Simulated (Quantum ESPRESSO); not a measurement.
Crystal: TaF3.

```
Ta F
1.0
     3.90120    0.00000    0.00000
     0.00000    3.90120    0.00000
     0.00000    0.00000    3.90120
Ta F
1 3
Cartesian
  0.0000 0.0000 0.0000
  0.0000 0.0000 1.9506
  0.0000 1.9506 0.0000
  1.9506 0.0000 0.0000
```

Base run:

```yaml
Program: Quantum ESPRESSO 7.5
Functional: PBEsol
Potentials_or_basis: GBRV 1.5 PBEsol
Cutoff: 762 eV
Density_cutoff: 6095 eV
k_mesh: 7 × 7 × 7
Occupations: fermi-dirac, width 0.05 eV
Spin: no spin polarisation
Hubbard_terms: Ta d U = 5 eV
```

Its results: band gap on the k mesh none (metal or under the smearing width); pressure 23.2 GPa.

Task: The run is repeated on the same cell with these changes: hubbard terms from Ta d U = 5 eV to Ta d U = 4 eV. What comes out?

Result: Band gap on the k mesh none (metal or under the smearing width); pressure 22.7 GPa.

Caveats: U without spin polarisation on a metal has little footing.

Not every run made on this cell is shown here.

Two timed runs behind this (PBEsol+U single point; inputs of 4 atoms) needed 24 s of wall time each, on 2 MPI ranks of Arm Neoverse V1. Launch command: `OMP_NUM_THREADS=1 mpirun -n 2 pw.x -nk 2 -in pw.in > pw.out`. The hosts were shared with other jobs.
